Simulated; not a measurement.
# TaNi3: equation of state with LDA

The system is TaNi3.

```
Ta Ni
1.0
     0.00000    2.55115    3.70454
     2.54639    0.00000    3.70454
     2.54639    2.55115    0.00000
Ta Ni
1 3
Direct
  0.00000 0.00000 0.00000
  0.75000 0.75000 0.75000
  0.25000 0.25000 0.25000
  0.50000 0.50000 0.50000
```

The cell comes from a database or a generator and needn't be the stable form of this composition.

```json
{
 "Program": "unnamed code",
 "Task": "equation of state",
 "Functional": "LDA",
 "Potentials or basis": "built-in PAW",
 "Cutoff": "420 eV",
 "Density cutoff": "1680 eV",
 "k mesh": "8 × 8 × 8",
 "Occupations": "fermi-dirac, width 0.05 eV",
 "Spin": "collinear spin, ferromagnetic start",
 "Starting moments": "[0.0, 1.0, 1.0, 1.0] μB"
}
```

```yaml
Equilibrium_volume: 11.56 Å³/atom
Bulk_modulus_at_fixed_shape_and_positions: 265 GPa
Pressure_derivative_of_the_bulk_modulus: 4.6
```

Energy against volume, from the lowest point:
```csv
volume (Å³/atom),energy (meV/atom)
11.311,4.74
11.551,0.00
11.792,3.61
12.033,14.66
12.273,32.33
12.514,55.91
12.755,84.75
```

All runs of the series together: 2 min on 2 threads of Arm Neoverse V2, with other jobs on the host.

Caveat: the cell was scaled at fixed shape and fractional positions, which overstates the stiffness of a crystal with free parameters, most of all of layers and chains. Spin-orbit coupling is left out, which matters for the levels of Ta.
